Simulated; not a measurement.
**SrTiO3: course of a relaxation**

All numbers below come from DFT PBE+U, scalar-relativistic, plane waves, PAW. (420 eV cutoff, 8×8×8 k-mesh, Gaussian smearing of 0.02 eV, no spin polarisation, U_eff Ti 4.0 eV on d shells)

What was changed: relaxed at -3 GPa.

Command:

```bash
dft run input.yaml --threads 1 --pin off --max-ram 2560MiB --backend cpu --events-out ev --progress --plain --runs-dir out
```

Input:

```yaml
crystal:
  lattice:
    - [3.9846436522, 0.0, 0.0]
    - [0.0, 3.9846436522, 0.0]
    - [0.0, 0.0, 3.9846436522]
  atoms:
    - { symbol: Sr, position: [0.0, 0.0, 0.0] }
    - { symbol: Ti, position: [0.5, 0.5, 0.5] }
    - { symbol: O, position: [0.5, 0.0, 0.5] }
    - { symbol: O, position: [0.5, 0.5, 0.0] }
    - { symbol: O, position: [0.0, 0.5, 0.5] }
basis:
  ecutwfc: 420
kpoints:
  mp_grid: { grid: [8, 8, 8] }
hamiltonian:
  xc: pbe
  hubbard: { sites: [{ species: Ti, l: d, u_eff: 4.0 }] }
scf:
  occupations: { method: gaussian, width: 0.02 }
output:
  forces: true
  stress: true
  eigenvalues: true
relax:
  adjacent_minimum: "off"
  f_tol: 0.008
  max_steps: 50
  cell: { stress_tol: 0.08, p_target: -3.0 }
```

F is the free energy. Steps run on the plane waves of an earlier cell, but the last one, and at times one on the way, on a freshly chosen basis, so a repeated geometry can differ a little in energy. The relaxation lowers the enthalpy F + PV at the target pressure, so F itself can rise.

Steps:

```csv
step,F − F(1) (eV),largest force component (eV/Å),V (Å³/atom),P (GPa)
1,0.0000,0.000,12.653,-4.48
2,-0.0150,0.000,12.542,-3.10
3,-0.0159,0.000,12.534,-3.00
4,-0.0137,0.000,12.534,-3.05
```

Relaxed structure:

```yaml
crystal:
  lattice:
    - [3.97214, 0.00000, 0.00000]
    - [0.00000, 3.97214, 0.00000]
    - [0.00000, 0.00000, 3.97214]
  atoms:
    - { symbol: Sr, position: [0.00000, 0.00000, 0.00000] }
    - { symbol: Ti, position: [0.50000, 0.50000, 0.50000] }
    - { symbol: O, position: [0.50000, 0.00000, 0.50000] }
    - { symbol: O, position: [0.50000, 0.50000, 0.00000] }
    - { symbol: O, position: [0.00000, 0.50000, 0.50000] }
```

Symmetry: Pm-3m, No. 221, cubic system. Conventional cell: a = 3.972 Å, b = 3.972 Å, c = 3.972 Å, α = 90.00°, β = 90.00°, γ = 90.00°. Sr (site symmetry m-3m) has 12 O at 2.81 Å as nearest neighbours. Ti (site symmetry m-3m) has 6 O at 1.99 Å as nearest neighbours. Around O (site symmetry 4/mmm) lie 2 Ti at 1.99 Å.

The run converged. The run took 32 s on 1 thread of Arm Neoverse N1, with other jobs on the host, peak memory 0.39 GiB.